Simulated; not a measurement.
## A point defect in TaN

The calculation used DFT PBE, scalar-relativistic, plane waves, PAW. Settings: 420 eV cutoff, 5×5×5 k-mesh, Gaussian smearing of 0.10 eV, collinear spin.

Host crystal, relaxed:

```yaml
crystal:
  lattice:
    - [0.00000, 2.20863, 2.20863]
    - [2.20863, 0.00000, 2.20863]
    - [2.20863, 2.20863, 0.00000]
  atoms:
    - { symbol: Ta, position: [0.50000, 0.50000, 0.50000] }
    - { symbol: N, position: [0.00000, 0.00000, 0.00000] }
```

Supercell of 16 atoms, rows in host cell vectors: 0 -2 2; 0 0 2; -2 0 2. Atoms relax at the host's cell, keeping the symmetry that the supercell leaves at the site. The cell is small, so energies carry finite-size errors of tenths of an eV. The host is a metal. Atoms are taken from and returned to the elements' standard states.

Spin-orbit coupling is left out, which matters for the bands and energies of heavy elements.

The defect is a foreign atom on a Ta site at (0.500, 0.500, 0.500) of the host cell.

```tsv
charge	E_f at the valence band top (eV)	moment (μB)	largest move (Å)	atoms near the site
0	1.29	3.99	0.02	6 N at 2.19 Å
```

Task: Which element is it? Judge by the nearest distance in charge 0 and covalent radii.
A. N
B. Be
C. Rb
D. Fe
E. H

Result: D. The nearest neighbour is N at 2.19 Å, and the summed covalent radii with N are 1.67 Å for Be, 2.03 Å for Fe, 1.02 Å for H, 1.42 Å for N, 2.91 Å for Rb, so Fe fits best. Bonds can miss such sums by a tenth of an ångström or more.

This rock-salt form isn't the usual stable structure of the compound.

Cost: 2 runs of about 0.67 core-minutes in all, on AMD EPYC 9R45 (Zen 5) (shared hosts).